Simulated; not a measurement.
**HfS2: convergence with ecutrho ratio**

The system is HfS2.

```
CELL_PARAMETERS angstrom
3.63966 0.00000 0.00000
-1.81983 3.15204 0.00000
0.00000 0.00000 6.05556
ATOMIC_POSITIONS crystal
Hf 0.00000 0.00000 0.00000
S 0.33333 0.66667 0.23605
S 0.66667 0.33333 0.76395
```

The cell is a database's computed one.

```yaml
Program: an electronic-structure code
Task: convergence study
Functional: PBE
Potentials_or_basis: PseudoDojo standard (PBE files)
Cutoff: 789 eV
Density_cutoff: 3157 eV
k_mesh: 7 × 7 × 4
Occupations: gaussian, width 0.1 eV
Spin: spin-orbit coupling, no magnetisation
```

These are the settings of the first run; the series varies ecutrho ratio, with any setting tied to it.

Hardware: 2 threads of Arm Neoverse V1 (shared host).

| ecutrho ratio | energy less the tightest run, at zero smearing (meV/atom) | SCF cycles | CPU time (s) | peak memory (GiB) |
| --- | --- | --- | --- | --- |
| 4 | 0.00 | 8 | 24 | 0.6 |
| 5 | 0.00 | 8 | 24 | 0.63 |
| 6 | 0.00 | 8 | 24 | 0.7 |
| 8 | 0.00 | 8 | 25 | 0.76 |
| 10 | 0.00 | 8 | 25 | 0.88 |
| 12 | 0.00 | 8 | 25 | 1 |

Against the tightest run, the energy stays within 1 meV/atom from 4 on. The tightest run that finished is the yardstick and may itself not be fully converged.
